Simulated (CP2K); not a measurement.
# NbRh (P4/mmm) in CP2K: a series of runs, part 2 of 2

CP2K 2026.2. The steps go on from the part before.

## 4. Single point, PBE

The input, nbrh_scf.inp:

```
&GLOBAL
  PROJECT nbrh_scf
  RUN_TYPE ENERGY_FORCE
  PRINT_LEVEL LOW
&END GLOBAL
&FORCE_EVAL
  METHOD QS
  STRESS_TENSOR ANALYTICAL
  &DFT
    BASIS_SET_FILE_NAME BASIS_MOLOPT_UZH
    POTENTIAL_FILE_NAME POTENTIAL_UZH
    &MGRID
      CUTOFF 500
      REL_CUTOFF 60
      NGRIDS 5
    &END MGRID
    &QS
      METHOD GPW
      EPS_DEFAULT 1.0E-9
    &END QS
    &KPOINTS
      SCHEME MONKHORST-PACK 9 9 7
      GAMMA_CENTERED T
      SYMMETRY T
      SYMMETRY_BACKEND SPGLIB
    &END KPOINTS
    &SCF
      SCF_GUESS ATOMIC
      EPS_SCF 1.0E-6
      MAX_SCF 100
      ADDED_MOS 16
      CHOLESKY OFF
      EPS_EIGVAL 1.0E-7
      &DIAGONALIZATION ON
        ALGORITHM STANDARD
      &END DIAGONALIZATION
      &MIXING ON
        METHOD BROYDEN_MIXING
        ALPHA 0.4
        BETA 1.5
        NBUFFER 8
      &END MIXING
      &SMEAR ON
        METHOD FERMI_DIRAC
        ELECTRONIC_TEMPERATURE [K] 580.226
      &END SMEAR
    &END SCF
    &XC
      &XC_FUNCTIONAL PBE
      &END XC_FUNCTIONAL
    &END XC
    &PRINT
      &KPOINTS ON
      &END KPOINTS
      &MULLIKEN ON
      &END MULLIKEN
      &MO ON
        ENERGIES T
        OCCUPATION_NUMBERS T
        &EACH
          QS_SCF 0
        &END EACH
        ADD_LAST NUMERIC
      &END MO
      &LOWDIN ON
      &END LOWDIN
      &HIRSHFELD ON
        SHAPE_FUNCTION DENSITY
      &END HIRSHFELD
    &END PRINT
  &END DFT
  &SUBSYS
    &CELL
      A 2.8420000000 0.0000000000 0.0000000000
      B 0.0000000000 2.8420000000 0.0000000000
      C 0.0000000000 0.0000000000 3.8090000000
      PERIODIC XYZ
    &END CELL
    &COORD
      SCALED
      Rh  0.5000000000 0.5000000000 0.5000000000
      Nb  0.0000000000 0.0000000000 0.0000000000
    &END COORD
    &KIND Rh
      BASIS_SET TZVP-MOLOPT-PBE-GTH-q17
      POTENTIAL GTH-PBE-q17
    &END KIND
    &KIND Nb
      BASIS_SET TZVP-MOLOPT-PBE-GTH-q13
      POTENTIAL GTH-PBE-q13
    &END KIND
    &PRINT
      &ATOMIC_COORDINATES ON
      &END ATOMIC_COORDINATES
      &CELL ON
      &END CELL
      &SYMMETRY ON
      &END SYMMETRY
    &END PRINT
  &END SUBSYS
  &PRINT
    &FORCES ON
    &END FORCES
    &STRESS_TENSOR ON
    &END STRESS_TENSOR
  &END PRINT
&END FORCE_EVAL
```

Potentials or basis: POTENTIAL_UZH Rh GTH-PBE-q17, Nb GTH-PBE-q13; TZVP-MOLOPT-PBE-GTH basis.

Started as:

```sh
> OMP_NUM_THREADS=1 cp2k.psmp -i nbrh_scf.inp -o nbrh_scf.out
```

nbrh_scf.out:

```text

 CP2K| version string:                                       CP2K version 2026.2
 CP2K| Input file name                                              nbrh_scf.inp

 GLOBAL| Force Environment number                                              1
 GLOBAL| Basis set file name                                    BASIS_MOLOPT_UZH
 GLOBAL| Potential file name                                       POTENTIAL_UZH
 GLOBAL| MM Potential file name                                     MM_POTENTIAL
 GLOBAL| Coordinate file name                                      __STD_INPUT__
 GLOBAL| Method name                                                        CP2K
 GLOBAL| Project name                                                   nbrh_scf
 GLOBAL| Run type                                                   ENERGY_FORCE
 GLOBAL| FFT library                                                       FFTW3
[... 6 lines left out ...]
 GLOBAL| Total number of message passing processes                             1
 GLOBAL| Number of threads for this process                                    1
 GLOBAL| CPU model name                                 Intel(R) Xeon(R) 6975P-C

 CELL| Volume [angstrom^3]:                                            30.765156
 CELL| Vector a [angstrom]:       2.842     0.000     0.000   |a| =     2.842000
 CELL| Vector b [angstrom]:       0.000     2.842     0.000   |b| =     2.842000
 CELL| Vector c [angstrom]:       0.000     0.000     3.809   |c| =     3.809000
 CELL| Angle (b,c), alpha [degree]:                                    90.000000
 CELL| Angle (a,c), beta  [degree]:                                    90.000000
 CELL| Angle (a,b), gamma [degree]:                                    90.000000
 CELL| Numerically orthorhombic:                                             YES
 CELL| Periodicity                                                           XYZ

 CELL_REF| Volume [angstrom^3]:                                        30.765156
 CELL_REF| Vector a [angstrom     2.842     0.000     0.000   |a| =     2.842000
 CELL_REF| Vector b [angstrom     0.000     2.842     0.000   |b| =     2.842000
 CELL_REF| Vector c [angstrom     0.000     0.000     3.809   |c| =     3.809000
 CELL_REF| Angle (b,c), alpha [degree]:                                90.000000
 CELL_REF| Angle (a,c), beta  [degree]:                                90.000000
 CELL_REF| Angle (a,b), gamma [degree]:                                90.000000
 CELL_REF| Numerically orthorhombic:                                         YES
 CELL_REF| Periodicity                                                       XYZ

[... 8 lines left out ...]
 TOTAL NUMBERS AND MAXIMUM NUMBERS

[... 148 lines left out ...]

 MO| EIGENVALUES AND OCCUPATION NUMBERS FOR K POINT 1
 MO|
 MO|  Index      Eigenvalue [a.u.]        Eigenvalue [eV]             Occupation
 MO|      1              -2.272805             -61.846174               2.000000
 MO|      2              -1.396943             -38.012749               2.000000
 MO|      3              -1.099369             -29.915362               2.000000
 MO|      4              -1.099346             -29.914717               2.000000
 MO|      5              -1.097807             -29.872835               2.000000
 MO|      6              -0.540291             -14.702059               2.000000
[... 504 lines left out ...]
 MO|     30               1.665099              45.309643               0.000000
 MO|     31               1.699096              46.234740               0.000000
 MO| Sum:                                                              31.963042
 MO| E(Fermi):            0.608431 a.u.         16.556242 eV

 [... the levels of further k-points ...]

 !-----------------------------------------------------------------------------!
                     Mulliken Population Analysis

 #  Atom  Element  Kind  Atomic population                           Net charge
       1     Rh       1         17.395162                             -0.395162
       2     Nb       2         12.604838                              0.395162
 # Total charge                             30.000000                 -0.000000

 !-----------------------------------------------------------------------------!

 !-----------------------------------------------------------------------------!
                           Hirshfeld Charges

  #Atom  Element  Kind  Ref Charge     Population                    Net charge
      1       Rh     1      17.000         17.089                        -0.089
      2       Nb     2      13.000         12.911                         0.089

  Total Charge                                                           -0.000
 !-----------------------------------------------------------------------------!

 LOWDIN POPULATION ANALYSIS

 #  Atom  Element  Kind  Atomic population                           Net charge
       1     Rh       1         16.892256                              0.107744
       2     Nb       2         13.107744                             -0.107744
 # Total charge                             30.000000                 -0.000000

 ENERGY| Total FORCE_EVAL ( QS ) energy [hartree]           -166.197726799390978

 FORCES| Atomic forces [hartree/bohr]
 FORCES|   Atom     x               y               z               |f|
 FORCES|      1  1.31573316E-08  1.31543258E-08  1.48310105E-08   2.37930774E-08
 FORCES|      2  5.22644307E-09  5.22948064E-09  5.61107682E-09   9.28156010E-09
 FORCES| Sum     1.83837747E-08  1.83838064E-08  2.04420873E-08
 FORCES| Total atomic force                                       3.30727447E-08

 STRESS| Analytical stress tensor [bar]
 STRESS|                        x                   y                   z
 STRESS|      x        7.74863371813E+04   1.08101984387E-02   1.08196489170E-02
 STRESS|      y        1.08101984387E-02   7.74863371807E+04   1.08315748180E-02
 STRESS|      z        1.08196489170E-02   1.08315748180E-02   1.18351143732E+05
 STRESS| 1/3 Trace                                             9.11079393647E+04
 STRESS| Determinant                                           7.10595942544E+14

 STRESS| Eigenvectors and eigenvalues of the analytical stress tensor [bar]
 STRESS|                        1                   2                   3
 STRESS| Eigenvalues   7.74863263708E+04   7.74863479912E+04   1.18351143732E+05
 STRESS|      x          -0.707097560254      0.707116001999      0.000000264767
 STRESS|      y           0.707116001999      0.707097560254      0.000000265059
 STRESS|      z          -0.000000000211     -0.000000374643      1.000000000000
```

What came out:

```
Free energy            : -4522.4701 eV
Pressure               : 9.1 GPa
Band gap on the k mesh : none (metal or under the smearing width)
Mulliken charges       : Rh -0.40; Nb +0.40 e
Hirshfeld charges      : Rh -0.09; Nb +0.09 e
```

Caveat: Mulliken charges move with the basis; the basis of atomic orbitals isn't converged, which shifts pressures, moduli and gaps.

## 5. Single point, PBE

Edit nbrh_scf.inp of step 4 so:

```diff
@@ -84,3 +84,3 @@
     &KIND Rh
-      BASIS_SET TZVP-MOLOPT-PBE-GTH-q17
+      BASIS_SET TZV2P-MOLOPT-PBE-GTH-q17
       POTENTIAL GTH-PBE-q17
@@ -88,3 +88,3 @@
     &KIND Nb
-      BASIS_SET TZVP-MOLOPT-PBE-GTH-q13
+      BASIS_SET TZV2P-MOLOPT-PBE-GTH-q13
       POTENTIAL GTH-PBE-q13
```

Potentials or basis: POTENTIAL_UZH Rh GTH-PBE-q17, Nb GTH-PBE-q13; TZV2P-MOLOPT-PBE-GTH basis.

Started as:

```sh
> OMP_NUM_THREADS=1 cp2k.psmp -i nbrh_scf.inp -o nbrh_scf.out
```

The run converged. Its results:

| Property | Result |
| --- | --- |
| Free energy | -4522.5017 eV |
| Pressure | 9.3 GPa |
| Band gap on the k mesh | none (metal or under the smearing width) |
| Mulliken charges | Rh -0.33; Nb +0.33 e |
| Hirshfeld charges | Rh -0.09; Nb +0.09 e |

Stress tensor (GPa, compression positive):
```
 7.90  0.00  0.00
 0.00  7.90  0.00
 0.00  0.00 12.06
```

Levels at points of the mesh, in eV from the Fermi level:
```tsv
k point	band 11	band 12	band 13	band 14	band 15	band 16	band 17	band 18	band 19	band 20
(0.00, 0.00, 0.00)	-5.06	-2.27	-2.27	-0.95	-0.67	1.24	4.24	4.24	4.46	4.56
```

Caveat: Mulliken charges move with the basis; the basis of atomic orbitals isn't converged, which shifts pressures, moduli and gaps.

## 6. Summary

| potentials or basis | gap on the mesh (eV) | pressure (GPa) |
| --- | --- | --- |
| POTENTIAL_UZH Rh GTH-PBE-q17, Nb GTH-PBE-q13; ccGRB-D basis | none | 10.2 |
| GTH_POTENTIALS Rh GTH-PBE-q9, Nb GTH-PBE-q13; TZVP-MOLOPT-SR-GTH basis | none | 8.8 |
| POTENTIAL_UZH Rh GTH-PBE-q17, Nb GTH-PBE-q13; TZVP-MOLOPT-PBE-GTH basis | none | 9.1 |
| POTENTIAL_UZH Rh GTH-PBE-q17, Nb GTH-PBE-q13; TZV2P-MOLOPT-PBE-GTH basis | none | 9.3 |

Alike in all rows: task single point; level PBE; no spin polarisation; cell as given; k mesh 9 × 9 × 7; smearing fermi-dirac 0.05 eV.

Caveats: the basis of atomic orbitals isn't converged, which shifts pressures, moduli and gaps.

Total energies depend on the potentials used, so only differences within one code and one set of settings carry meaning.
